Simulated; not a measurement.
# TiAu (Pmma) on spinors, without spin–orbit coupling

```xyz
4
Lattice="4.6151 0.0000 0.0000 0.0000 2.9552 0.0000 0.0000 0.0000 4.9475" Properties=species:S:1:pos:R:3 pbc="T T T"
Ti    1.1538    0.0000    4.0579
Ti    3.4613    0.0000    0.8896
Au    1.1538    1.4776    1.6035
Au    3.4613    1.4776    3.3440
```

Geometry: a structure from the Materials Project; nothing is relaxed.

Settings: PBE, 6×10×6 k mesh, Fermi–Dirac smearing of 0.03 eV. PAW means the program on its default frozen-core files. Site moments are integrated in spheres about the atoms. Start moments (μB): Ti1 0.7, Ti2 0.7.

The runs use spinors without spin–orbit coupling. In the held states a penalty keeps the direction of every atom that starts with a moment, the untilted ones along z, with sizes free, and the energy is taken at the target. Energies count from the run that starts parallel.

```
                             state  ΔF PAW (meV/atom)  largest moment, PAW (μB)  size of M, PAW (μB/cell)  directions kept
       parallel moments on spinors                0.0                      0.72                      1.81              yes
 Ti2 tilted by 45° from z and held               +3.0                      0.70                      1.63              yes
 Ti2 tilted by 90° from z and held              +11.5                         ?                         ?              yes
Ti2 tilted by 135° from z and held              +23.1                      0.41                      0.42              yes
        start Ti1↑ Ti2↓ on spinors              +26.8                      0.00                      0.00               no
```

Problem. Fill in "size of M, PAW (μB/cell)" for the row "Ti2 tilted by 90° from z and held".

Solution. 1.16.

Problem. What belongs in the row "Ti2 tilted by 90° from z and held", column "largest moment, PAW (μB)"?

Solution. 0.64.

For the state «Ti2 tilted by 45° from z and held», by PAW: Site moments (μB): Ti1 (0.00, 0.00, 0.70); Ti2 (0.50, 0.00, 0.50); Au3 (0.01, 0.00, 0.02); Au4 (0.01, 0.00, 0.02). Cell moment 1.63 μB.

The runs typed with the search for lower states off end where their start leads. Spin–orbit coupling is left out although heavy atoms are present. These are results for the start and cell typed. The real compound can order otherwise, in a larger cell, or not at all, since semilocal functionals at zero temperature often overstate magnetism.

Cost: 5 timed runs behind this (inputs of 4 atoms) needed 74 s to 2.7 min of wall time each (median 86 s), on 2 threads of Intel Xeon Platinum 8488C (Sapphire Rapids). Launch command: `dft run input.yaml --threads 2 --pin off --max-ram 6144MiB --backend cpu --events-out ev --progress --plain --runs-dir out`. The hosts were shared, and the program was a development build.
